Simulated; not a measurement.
Space group Fm-3m (No. 225). a = 7.332 Å, b = 7.332 Å, c = 7.332 Å, α = 90.00°, β = 90.00°, γ = 90.00°
```csv
atom,site,symmetry,x,y,z
Na,8c,-43m,0.2500,0.7500,0.7500
Te,4a,m-3m,0.0000,0.0000,0.0000
```

Equation of state of this Na₂Te structure (not necessarily the ground state), with shape and atoms relaxed at each volume where symmetry leaves them free. The calculation used DFT PBE, scalar-relativistic, plane waves, PAW.

Cutoff 420 eV; k points 6×6×6 on the computed 3-atom cell (Γ-centred); Gaussian smearing, width 0.02 eV; no spin polarisation.

```csv
V (Å³/atom),E − E(largest V) (meV/atom),P (GPa),gap on mesh (eV)
28.901,18.77,3.22,2.39
29.886,2.17,2.21,2.29
30.872,-8.70,1.35,2.20
31.857,-14.72,0.62,2.11
32.842,-16.58,0.00,2.03
33.828,-14.91,-0.53,1.96
34.813,-10.21,-0.98,1.88
36.126,0.00,-1.49,1.80
```

Fit a third-order Birch–Murnaghan equation to E(V).

V0 = 32.84 Å³/atom, B0 = 19 GPa, B0' = 4.3.

Spin-orbit coupling is left out, which matters for the bands of heavy elements.

Wall times with 3 atoms in the input, where recorded: PBE single point (7 runs), 1.5 to 2.1 s each; PBE cell relaxation, 7.4 s. They ran on one thread of Arm Neoverse V2. The times give a sense of scale, and aren't a controlled comparison. The hosts were shared with other jobs. The program was a development build.
